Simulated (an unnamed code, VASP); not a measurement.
# ThGeS in two plane-wave programs, part 2 of 2

One calculation is typed for both programs; each brings its own data sets. How far apart do they land? Of the first pair: The structure shown is the end of the unnamed-code relaxation below.

VASP 6.6.1 and the unnamed code.

So far: The structure; the unnamed code: relaxation, PBEsol.

## Step 3: VASP: single point, PBEsol, cell relaxed in part, pair 1

Level of this step: PBEsol; plane waves and PAW (Th, Ge_d, S) (VASP).

The same cell, functional, mesh and smearing now go to VASP, with its own data sets.

Lines of VASP's logs that name or quote its potential files are left out.

INCAR reads:

```
SYSTEM = ThGeS
PREC = Accurate
ENCUT = 500
EDIFF = 1E-06
NELM = 200
ISMEAR = 1
SIGMA = 0.2
LREAL = .FALSE.
ALGO = Normal
GGA = PS
NBANDS = 39
LASPH = .TRUE.
LORBIT = 11
LWAVE = .FALSE.
LCHARG = .FALSE.
ISIF = 2
GGA_COMPAT = .FALSE.
LMAXMIX = 6
KPAR = 2
```

POSCAR reads:

```
ThGeS
1.0
   -1.9737730074      1.9737730074      8.5417854703
    1.9737730074     -1.9737730074      8.5417854703
    1.9737730074      1.9737730074     -8.5417854703
Th Ge S
2 2 2
Direct
    0.1409417461      0.1409417461      0.0000000000
    0.8590582539      0.8590582539      0.0000000000
    0.5000000000      0.0000000000      0.5000000000
    0.0000000000      0.5000000000      0.5000000000
    0.3131513143      0.3131513143      0.0000000000
    0.6868486857      0.6868486857      0.0000000000
```

KPOINTS reads:

```
Automatic mesh
0
Gamma
12 12 12
0 0 0
```

PAW data sets: Th, Ge_d and S (PBE family, release 64).

Run with:

```bash
$ mpirun -np 2 vasp_std
```

Numbers of over 12 decimals in the logs are rounded to 6 here.

What it wrote:

```text
[banner, memory and clock lines left out]
running    2 mpi-ranks, on    1 nodes
 distrk:  each k-point on    1 cores,    2 groups
 distr:  one band on    1 cores,    1 groups

 POSCAR found type information on POSCAR ThGeS
 POSCAR found :  3 types and       6 ions
|                                                                             |
|               ----> ADVICE to this user running VASP <----                  |
|                                                                             |
|     You enforced a specific xc type in the INCAR file but a different       |
|     [... a line on the potential file left out ...]
|     I HOPE YOU KNOW WHAT YOU ARE DOING!                                     |
|                                                                             |

 LDA part: xc-table for (Slater+PW92), standard interpolation
 POSCAR, INCAR and KPOINTS ok, starting setup
 FFT: planning ... GRIDC
 FFT: planning ... GRID_SOFT
 FFT: planning ... GRID
 WAVECAR not read
 entering main loop
       N       E                     dE             d eps       ncg     rms          rms(c)
DAV:   1     0.785626300904E+03    0.78563E+03   -0.27424E+04 15316   0.293E+03
DAV:   2     0.132240402030E+03   -0.65339E+03   -0.62586E+03 13890   0.833E+02
DAV:   3    -0.316282968778E+02   -0.16387E+03   -0.15979E+03 16719   0.222E+02
DAV:   4    -0.457729359129E+02   -0.14145E+02   -0.13957E+02 19404   0.765E+01
DAV:   5    -0.464081452472E+02   -0.63521E+00   -0.63354E+00 20461   0.152E+01    0.458E+01
DAV:   6    -0.437792633439E+02    0.26289E+01   -0.81995E+00 19067   0.111E+01    0.302E+01
DAV:   7    -0.438561925038E+02   -0.76929E-01   -0.59381E+00 19876   0.117E+01    0.130E+01
DAV:   8    -0.437064290549E+02    0.14976E+00   -0.22581E+00 17639   0.586E+00    0.455E+00
DAV:   9    -0.436719218491E+02    0.34507E-01   -0.37779E-01 21082   0.360E+00    0.213E+00
DAV:  10    -0.436661953494E+02    0.57265E-02   -0.25871E-02 18566   0.916E-01    0.186E+00
DAV:  11    -0.436644195470E+02    0.17758E-02   -0.82208E-03 20822   0.446E-01    0.321E-01
DAV:  12    -0.436640461099E+02    0.37344E-03   -0.20307E-03 21159   0.177E-01    0.221E-01
DAV:  13    -0.436640500450E+02   -0.39351E-05   -0.17822E-04 18710   0.579E-02    0.546E-02
DAV:  14    -0.436640500760E+02   -0.30982E-07   -0.41957E-05 20617   0.370E-02    0.528E-02
DAV:  15    -0.436640498699E+02    0.20609E-06   -0.64351E-06 13812   0.129E-02
   1 F= -.43664050E+02 E0= -.43663623E+02  d E =-.128181E-02
```

Hardware: 2 MPI ranks of Intel Xeon Platinum 8488C (Sapphire Rapids), shared host.

OUTCAR, selected parts (step 3):

```text
ion  position               nearest neighbor table
   1  0.141  0.141  0.000-   6 2.90   6 2.90   6 2.90   6 2.90   5 2.94   3 3.11   4 3.11   4 3.11
                             3 3.11
   2  0.859  0.859  0.000-   5 2.90   5 2.90   5 2.90   5 2.90   6 2.94   4 3.11   3 3.11   4 3.11
                             3 3.11
   3  0.500  0.000  0.500-   4 2.79   4 2.79   4 2.79   4 2.79   1 3.11   2 3.11   2 3.11   1 3.11

  LATTYP: Found a body centered tetragonal cell.
 ALAT       =     3.9475460148
 C/A-ratio  =     4.3276432691

 Subroutine GETGRP returns: Found 16 space group operations
 (whereof 16 operations were pure point group operations)

The static configuration has the point symmetry D_4h.

 Found    163 irreducible k-points:

   k-points           NKPTS =    163   k-points in BZ     NKDIM =    163   number of bands    NBANDS=     39

   dimension x,y,z NGX =    70 NGY =   70 NGZ =   70
   dimension x,y,z NGXF=   140 NGYF=  140 NGZF=  140

   ENCUT  =  500.0 eV  36.75 Ry    6.06 a.u.  16.38 16.38 16.38*2*pi/ulx,y,z

   NELECT =      64.0000    total number of electrons

 k-points in reciprocal lattice and weights: Automatic mesh
   0.00000000  0.00000000  0.00000000       0.001
   0.08333333 -0.00000000  0.00000000       0.005
   0.16666667 -0.00000000  0.00000000       0.005
   0.25000000 -0.00000000  0.00000000       0.005
   0.33333333  0.00000000  0.00000000       0.005
   0.41666667 -0.00000000  0.00000000       0.005
   0.50000000 -0.00000000  0.00000000       0.002
   0.08333333  0.08333333  0.00000000       0.005
   0.16666667  0.08333333  0.00000000       0.009
[...]
-0.41666667 -0.41666667  0.41666667       0.001
   0.50000000  0.50000000  0.50000000       0.001

 average (electrostatic) potential at core
       1 -57.9225       2 -57.9225       3 -70.8610       4 -70.8610       5 -84.6753
       6 -84.6753

 E-fermi :   7.4905

 k-point     1 :       0.0000    0.0000    0.0000
  band No.  band energies     occupation
    ...
     29       5.2704      2.00000
     30       5.3883      2.00000
     31       5.3883      2.00000
     32       7.0197      2.00434
     33       7.1767      2.04903
     34       8.0588     -0.00044
     35       8.6688     -0.00000
     36       8.9506     -0.00000
     37       8.9506     -0.00000
     38       9.1141     -0.00000
    ...

 k-point     2 :       0.0833   -0.0000    0.0000
  band No.  band energies     occupation
    ...
     29       5.4229      2.00000
     30       5.4298      2.00000
     31       5.5508      2.00000
     32       6.9578      2.00108
     33       7.3816      1.78675
     34       7.9862     -0.00255
     35       8.7301     -0.00000
     36       8.9230     -0.00000
     37       8.9959     -0.00000
     38       9.1787     -0.00000
    ...

 k-point     3 :       0.1667   -0.0000    0.0000
  band No.  band energies     occupation
    ...
     28       4.2269      2.00000
     29       5.5729      2.00000
     30       5.8116      2.00000
     31       5.9405      2.00000
     32       6.8000      2.00001
     33       7.6624     -0.00751
     34       7.9308     -0.00790
     35       8.8698     -0.00000
     36       8.8847     -0.00000
     37       9.1701     -0.00000
    ...

  Total       -2.0351297     -2.0351297     -2.0103489      0.0000000      0.0000000      0.0000000
  in kB      -24.4962504    -24.4962504    -24.1979710      0.0000000      0.0000000      0.0000000
  external PRESSURE =     -24.3968239 kB  Pullay stress =       0.0000000 kB

  energy-cutoff  :      500.00
  volume of cell :      133.11
      direct lattice vectors                 reciprocal lattice vectors
    -1.973773007  1.973773007  8.541785470     0.000000000  0.253321936  0.058535771
     1.973773007 -1.973773007  8.541785470     0.253321936  0.000000000  0.058535771
     1.973773007  1.973773007 -8.541785470     0.253321936  0.253321936  0.000000000

 POSITION                                       TOTAL-FORCE (eV/Angst)
 -----------------------------------------------------------------------------------
      0.00000      0.00000      2.40779        -0.000000     -0.000000     -0.018161
      0.00000      0.00000     14.67578         0.000000      0.000000      0.018161
      0.00000      1.97377      0.00000        -0.000000     -0.000000      0.000000
      1.97377      0.00000      0.00000        -0.000000     -0.000000      0.000000
      0.00000      0.00000      5.34974         0.000000      0.000000     -0.008977
      0.00000      0.00000     11.73383         0.000000      0.000000      0.008977
 -----------------------------------------------------------------------------------
    total drift:                                0.000000     -0.000000     -0.000000

  FREE ENERGIE OF THE ION-ELECTRON SYSTEM (eV)
  ---------------------------------------------------
  free  energy   TOTEN  =       -43.6640498699 eV

  energy  without entropy=      -43.6627680648  energy(sigma->0) =      -43.66362260

 total charge
# of ion       s       p       d       f       tot
--------------------------------------------------
    1        2.103   5.828   1.013   0.410   9.354
    2        2.103   5.828   1.013   0.410   9.354
    3        1.161   1.178  10.004   0.000  12.343
    4        1.161   1.178  10.004   0.000  12.343
    5        1.319   2.423   0.000   0.000   3.743
    6        1.319   2.423   0.000   0.000   3.743
--------------------------------------------------
tot          9.168  18.860  22.033   0.819  50.881

[... 3 further parts left out ...]
```

The PAW data sets were made with PBE, which is usual practice but a small mismatch for other functionals.

## Step 4: Side by side

Known differences besides the potentials themselves: the cutoff is 420 eV in the unnamed code and 500 eV in VASP; the unnamed code makes its cores anew for this functional, VASP keeps those of its PBE data sets; the unnamed code's pressure holds a Pulay correction, VASP's none. Total energies have different zeros and are not compared.

Compared:

| quantity | unnamed code | VASP | difference |
| --- | --- | --- | --- |
| pressure (GPa) | -2.46 | -2.44 | -0.02 |

The largest component of a force difference here is 18 meV/Å.

## Step 5: unnamed code: relaxation, PBEsol

The two programs are compared at the cell with which this relaxation starts, whose forces are those of its first step.

The structure compared here is the start of the unnamed-code relaxation; VASP solves that cell, so the two are compared at the walk's first step.

input.yaml reads:

```yaml
crystal:
  lattice:
    - [-1.97055, 1.97055, 8.56975]
    - [1.97055, -1.97055, 8.56975]
    - [1.97055, 1.97055, -8.56975]
  atoms:
    - { symbol: Th, position: [0.1394, 0.1394, 0.0] }
    - { symbol: Th, position: [0.8606, 0.8606, 0.0] }
    - { symbol: Ge, position: [0.5, 0.0, 0.5] }
    - { symbol: Ge, position: [0.0, 0.5, 0.5] }
    - { symbol: S, position: [0.3113, 0.3113, 0.0] }
    - { symbol: S, position: [0.6887, 0.6887, 0.0] }
kpoints:
  mp_grid: { grid: [12, 12, 12] }
hamiltonian:
  xc: pbesol
scf:
  occupations: { method: gaussian, width: 0.1 }
output:
  forces: true
  stress: true
  eigenvalues: true
relax:
  adjacent_minimum: "off"
  f_tol: 0.005
  max_steps: 80
  cell: { stress_tol: 0.05, fix: [volume] }
```

Run with:

```bash
$ dft run input.yaml --threads 4 --pin off --max-ram 16384MiB --backend cpu --events-out ev --progress --plain --runs-dir out
```

What it wrote:

```text
[...]
Crystal: 6 atoms, lattice volume = 133.108 Å³
Basis set: ecut = 420 eV, 2569 PW (Γ), FFT grids on a1+a3, a2+a3, a3, exchange–correlation on 54×54×128 points (8 copies of the dense FFT grid, shifted against one another)
Bands: 39, of which v1, the nominal top of the filled ones, is band 32 counted from 1 (31 counted from 0)
Symmetry: 16 space group operations
[...]
cell:  # Å, volume = 133.1077 Å³
    - [-1.973848, 1.973848, 8.541135]
    - [1.973848, -1.973848, 8.541135]
    - [1.973848, 1.973848, -8.541135]
  atoms:
    - { symbol: Th, position: [0.140961, 0.140961, 0] }
    - { symbol: Th, position: [0.859039, 0.859039, 0] }
    - { symbol: Ge, position: [0.500000, 0, 0.500000] }
    - { symbol: Ge, position: [0, 0.500000, 0.500000] }
    - { symbol: S, position: [0.313162, 0.313162, 0] }
    - { symbol: S, position: [0.686838, 0.686838, 0] }
[key lines of the parts left out:]
SCF converged after 6 iterations
Free energy (F): -36397.862240 eV
Fermi energy:    12.897145 eV
P = ⅓ Tr σ = -2.4638 GPa (-24.638 kbar)
```

Elapsed: 89 s, on 4 threads of Arm Neoverse V1, shared host; peak memory 0.96 GiB.

## Step 6: VASP: single point, PBEsol, start cell, pair 2

The same cell, functional, mesh and smearing now go to VASP, with its own data sets.

INCAR, as its differences from that of step 3:

```diff
@@ -2,7 +2,7 @@
 PREC = Accurate
-ENCUT = 500
+ENCUT = 410
 EDIFF = 1E-06
 NELM = 200
-ISMEAR = 1
-SIGMA = 0.2
+ISMEAR = 0
+SIGMA = 0.1
 LREAL = .FALSE.
```

POSCAR reads:

```
ThGeS
1.0
   -1.9705500000      1.9705500000      8.5697500000
    1.9705500000     -1.9705500000      8.5697500000
    1.9705500000      1.9705500000     -8.5697500000
Th Ge S
2 2 2
Direct
    0.1393999825      0.1393999825      0.0000000000
    0.8606000175      0.8606000175      0.0000000000
    0.5000000000      0.0000000000      0.5000000000
    0.0000000000      0.5000000000      0.5000000000
    0.3112999796      0.3112999796      0.0000000000
    0.6887000204      0.6887000204      0.0000000000
```

KPOINTS is that of step 3.

Run with:

```bash
$ mpirun -np 2 vasp_std
```

What it wrote:

```text
[banner, memory and clock lines left out]
running    2 mpi-ranks, on    1 nodes
[...]
[... a notice as in an earlier step ...]

 LDA part: xc-table for (Slater+PW92), standard interpolation
 POSCAR, INCAR and KPOINTS ok, starting setup
[...]
entering main loop
       N       E                     dE             d eps       ncg     rms          rms(c)
DAV:   1     0.730642961364E+03    0.73064E+03   -0.24590E+04 15279   0.263E+03
DAV:   2     0.116698939760E+03   -0.61394E+03   -0.58725E+03 13778   0.765E+02
DAV:   3    -0.334797190121E+02   -0.15018E+03   -0.14639E+03 16744   0.210E+02
DAV:   4    -0.458726995168E+02   -0.12393E+02   -0.12301E+02 19500   0.709E+01
[...]
DAV:  13    -0.436576560444E+02    0.25865E-05   -0.18369E-04 20136   0.568E-02    0.513E-02
DAV:  14    -0.436576556414E+02    0.40301E-06   -0.32116E-05 19569   0.359E-02    0.437E-02
DAV:  15    -0.436576558482E+02   -0.20680E-06   -0.29541E-06 12742   0.944E-03
   1 F= -.43657656E+02 E0= -.43654326E+02  d E =-.665916E-02
```

Parts of OUTCAR (step 6):

```text
  Total       -1.9909005     -1.9909005     -1.9443128      0.0000000      0.0000000      0.0000000
  in kB      -23.9638768    -23.9638768    -23.4031142      0.0000000      0.0000000      0.0000000
  external PRESSURE =     -23.7769559 kB  Pullay stress =       0.0000000 kB

 POSITION                                       TOTAL-FORCE (eV/Angst)
 -----------------------------------------------------------------------------------
      0.00000      0.00000      2.38925         0.000000      0.000000      0.220609
      0.00000      0.00000     14.75025         0.000000      0.000000     -0.220609
      0.00000      1.97055      0.00000        -0.000000     -0.000000      0.000000
      1.97055      0.00000      0.00000        -0.000000     -0.000000      0.000000
      0.00000      0.00000      5.33553        -0.000000     -0.000000      0.162656
      0.00000      0.00000     11.80397        -0.000000     -0.000000     -0.162656
 -----------------------------------------------------------------------------------
    total drift:                                0.000000     -0.000000     -0.000000

  FREE ENERGIE OF THE ION-ELECTRON SYSTEM (eV)
  ---------------------------------------------------
  free  energy   TOTEN  =       -43.6576558482 eV

  energy  without entropy=      -43.6509966900  energy(sigma->0) =      -43.65432627

[... 1 part as in an earlier step ...]

[... 2 further parts left out ...]
[key lines of the parts left out:]
E-fermi :   7.4606
```

The run ends at a pressure of -2.38 GPa, with forces up to 0.22 eV/Å.

## Step 7: Comparison

What differs besides the data sets and the points named for the pairs above, as far as they apply: the cutoff is 420 eV in the unnamed code and 410 eV in VASP. Total energies have different zeros and are not compared.

Forces (eV/Å; atoms numbered as in POSCAR):

| atom | unnamed code x, y, z | VASP x, y, z |
| --- | --- | --- |
| Th1 | 0.000, 0.000, 0.237 | 0.000, 0.000, 0.221 |
| Th2 | 0.000, 0.000, -0.237 | 0.000, 0.000, -0.221 |
| Ge3 | 0.000, 0.000, 0.000 | 0.000, 0.000, 0.000 |
| Ge4 | 0.000, 0.000, 0.000 | 0.000, 0.000, 0.000 |
| S5 | 0.000, 0.000, 0.171 | 0.000, 0.000, 0.163 |
| S6 | 0.000, 0.000, -0.171 | 0.000, 0.000, -0.163 |

The forces differ by 6.2 meV/Å r.m.s., which is 6.8 % of the r.m.s. force of 0.091 eV/Å (both taken over all components).

## Step 8: unnamed code: relaxation, PBEsol

This run makes the geometry at which the two programs are then compared.

The structure compared here is the end of the unnamed-code relaxation.

This is the run of step 5 again, met here at its other cell.

## Step 9: VASP: single point, PBEsol, cell relaxed in part, pair 3

The same cell, functional, mesh and smearing now go to VASP, with its own data sets.

INCAR, as its differences from that of step 6:

```diff
@@ -2,3 +2,3 @@
 PREC = Accurate
-ENCUT = 410
+ENCUT = 500
 EDIFF = 1E-06
```

POSCAR reads:

```
ThGeS
1.0
   -1.9738481902      1.9738481902      8.5411347792
    1.9738481902     -1.9738481902      8.5411347792
    1.9738481902      1.9738481902     -8.5411347792
Th Ge S
2 2 2
Direct
    0.1409609199      0.1409609199      0.0000000000
    0.8590390801      0.8590390801      0.0000000000
    0.5000000000      0.0000000000      0.5000000000
    0.0000000000      0.5000000000      0.5000000000
    0.3131622970      0.3131622970      0.0000000000
    0.6868377030      0.6868377030      0.0000000000
```

KPOINTS is that of step 6.

Run with:

```bash
$ mpirun -np 2 vasp_std
```

What it wrote:

```text
[... set-up lines as in an earlier step ...]
 entering main loop
       N       E                     dE             d eps       ncg     rms          rms(c)
DAV:   1     0.787523613375E+03    0.78752E+03   -0.27532E+04 15283   0.294E+03
DAV:   2     0.133302632912E+03   -0.65422E+03   -0.62620E+03 13826   0.839E+02
DAV:   3    -0.315008643895E+02   -0.16480E+03   -0.16078E+03 16570   0.222E+02
DAV:   4    -0.457623811959E+02   -0.14262E+02   -0.14072E+02 19396   0.768E+01
[...]
DAV:  13    -0.436675105039E+02   -0.38723E-05   -0.16457E-04 18784   0.563E-02    0.586E-02
DAV:  14    -0.436675105656E+02   -0.61691E-07   -0.37471E-05 20527   0.364E-02    0.516E-02
DAV:  15    -0.436675104983E+02    0.67305E-07   -0.58364E-06 13621   0.125E-02
   1 F= -.43667510E+02 E0= -.43663786E+02  d E =-.744976E-02
```

OUTCAR, selected parts (step 9):

```text
  Total       -2.0393417     -2.0393417     -2.0071855      0.0000000      0.0000000     -0.0000000
  in kB      -24.5469495    -24.5469495    -24.1598944      0.0000000      0.0000000     -0.0000000
  external PRESSURE =     -24.4179312 kB  Pullay stress =       0.0000000 kB

 POSITION                                       TOTAL-FORCE (eV/Angst)
 -----------------------------------------------------------------------------------
      0.00000      0.00000      2.40793        -0.000000     -0.000000     -0.018163
      0.00000      0.00000     14.67434         0.000000      0.000000      0.018163
      0.00000      1.97385      0.00000         0.000000      0.000000     -0.000000
      1.97385      0.00000      0.00000         0.000000      0.000000     -0.000000
      0.00000      0.00000      5.34952        -0.000000     -0.000000     -0.008938
      0.00000      0.00000     11.73275         0.000000      0.000000      0.008938
 -----------------------------------------------------------------------------------
    total drift:                               -0.000000     -0.000000     -0.000000

  FREE ENERGIE OF THE ION-ELECTRON SYSTEM (eV)
  ---------------------------------------------------
  free  energy   TOTEN  =       -43.6675104983 eV

  energy  without entropy=      -43.6600607372  energy(sigma->0) =      -43.66378562

[... 1 part as in an earlier step ...]

[... 2 further parts left out ...]
[key lines of the parts left out:]
E-fermi :   7.4891
```

The run ends at a pressure of -2.44 GPa, with forces up to 0.018 eV/Å.

## Step 10: Side by side

Compared:

| quantity | unnamed code | VASP | difference |
| --- | --- | --- | --- |
| pressure (GPa) | -2.46 | -2.44 | -0.02 |

The largest component of a force difference here is 18 meV/Å.

## Step 11: Results

| Item | Value |
| --- | --- |
| difference in pressure (single point, PBEsol, cell relaxed in part, pair 1) | -0.022 GPa |
| r.m.s. force difference (single point, PBEsol, cell relaxed in part, pair 1) | 6.8 meV/Å |
| r.m.s. force difference (single point, PBEsol, start cell, pair 2) | 6.2 meV/Å |
| difference in pressure (single point, PBEsol, cell relaxed in part, pair 3) | -0.022 GPa |
| r.m.s. force difference (single point, PBEsol, cell relaxed in part, pair 3) | 6.6 meV/Å |

What this shows: The r.m.s. force difference is 6.8 meV/Å (single point, PBEsol, cell relaxed in part, pair 1), within the 12 meV/Å picked in this series as the mark of a large difference. Such differences can come from data sets, numerical settings and the points named under the comparisons, not from the functional's error against experiment.

[Lines on the potential files, build, host, timing and source positions are cut from VASP's logs without a mark.]

[Logs are printed without paths, hosts, clocks, repeated set-up lines and the standing remarks that a program may print on its own settings, such as how far it seeks lower states.]

[Hosts, paths, dates, database ids (printed as entryN), source tags and the programs' standing remarks are cut or masked in the printed files.]

[VASP runs that did not converge can be left out without a line of their own.]
